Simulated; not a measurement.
## How much do the gradients of Ta3N5 depend on the method?

Cell: a Materials Project structure (computed, not necessarily an observed phase), taken as it stands.

```cif
data_Ta3N5
_symmetry_space_group_name_H-M 'Cmcm'
_symmetry_Int_Tables_number 63
_cell_length_a 3.8811
_cell_length_b 10.2770
_cell_length_c 10.3094
_cell_angle_alpha 90.000
_cell_angle_beta 90.000
_cell_angle_gamma 90.000
loop_
_atom_site_label
_atom_site_type_symbol
_atom_site_symmetry_multiplicity
_atom_site_Wyckoff_symbol
_atom_site_fract_x
_atom_site_fract_y
_atom_site_fract_z
Ta1 Ta 4 c 0.5000 0.3030 0.7500
Ta2 Ta 8 f 0.5000 0.6333 0.9399
N7 N 8 f 0.5000 0.4529 0.8812
N8 N 8 f 0.5000 0.8081 0.0741
N11 N 4 c 0.5000 0.2632 0.2500
```

One atom of each set is listed; the run and its k-mesh use a cell of 16 atoms with edges of 5.49, 5.49, 10.31 Å.

First run. Level of theory: DFT, PBE, plane waves and PAW, scalar-relativistic, 420 eV cutoff, Γ-centred 8×8×3 k-points, Fermi–Dirac smearing 0.02 eV.

| site | V_zz (10²¹ V/m²) | η |
| --- | --- | --- |
| Ta1 | -9.51 | 0.05 |
| Ta2 | 11.12 | 0.55 |
| N7 | -2.36 | 0.82 |
| N8 | 0.75 | 0.01 |
| N11 | 0.82 | 0.05 |

Second run. The same atoms and settings, except that the functional is r2SCAN and the cutoff is 500 eV.

(1) Given the first result, estimate the second.

Results:

(1) 

```tsv
site	V_zz	η	change of V_zz
Ta1	-9.99	0.11	-0.48
Ta2	11.28	0.57	+0.16
N7	-2.36	0.87	0.00
N8	0.71	0.03	-0.04
N11	0.71	0.04	-0.11
```

The largest change of V_zz is on Ta1, from -9.51 to -9.99. In per cent, |V_zz| changes by +1 to +5 on Ta, -13 to 0 on N (all sites that start above 0.5).

Without spin–orbit coupling the gradients at and beside Ta can be off by some per cent, at some sites by more. With these PAW files V_zz is typically within 2 to 3 % of all-electron values, but misses above 10 % occur on Ta.

Of two timed runs behind this (inputs of 16 atoms), the shorter took 2 min of wall time and the longer 3.8 min, on one thread of Arm Neoverse N1. Launch command: `dft run input.yaml --threads 1 --pin off --max-ram 2560MiB --backend cpu --events-out ev --progress --plain --runs-dir out`. The hosts were shared, so the times are rough. The program was a development build.
